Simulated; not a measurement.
# HfTc: changes ranked by their effect on the pressure

```xyz
2
Lattice="3.2700 0.0000 0.0000 0.0000 3.2700 0.0000 0.0000 0.0000 3.2700" Properties=species:S:1:pos:R:3 pbc="T T T"
Hf    0.0000    0.0000    0.0000
Tc    1.6350    1.6350    1.6350
```

Atom numbers follow the list: Hf1, Tc2.

The cell is COD entry 1523439, as deposited and not checked against the literature; nothing was relaxed.

Spin polarisation is left out, and whether a magnetic state lies lower isn't shown here.

All numbers below come from DFT, PBE, all-electron LAPW, scalar-relativistic.

Numerical set-up: a Γ-centred 13×13×13 k mesh, Fermi–Dirac smearing of 0.05 eV, basis error target 0.5 meV/atom, no spin polarisation.

Spin–orbit coupling is off unless a change turns it on.

In this reference run the pressure is -0.5 GPa (positive in compression). Each change below is made alone, on the same k mesh, with fractional coordinates held unless an atom is moved; x, y and z are the Cartesian axes.

Q: Order the changes by the shift of the pressure, most negative first.
A. x and y strained by -4 %, z held
B. z strained by +4 % at fixed volume
C. volume scaled by 0.97
D. volume scaled by 1.03

A: D (-5.1 GPa), B (+0.3 GPa), C (+6.0 GPa), A (+17.9 GPa).

Run times: 5 timed runs behind this (inputs of 2 atoms) took 50 s to 2.8 min of wall time each (median 79 s), on one thread of AMD EPYC 7R43 (Zen 3) or Intel Xeon Platinum 8259CL (Skylake/Cascade Lake). Launch command: `dft run input.yaml --threads 1 --pin off --max-ram 2048MiB --backend cpu --events-out ev --progress --plain --runs-dir out`. The hosts were shared, and the program was a development build.
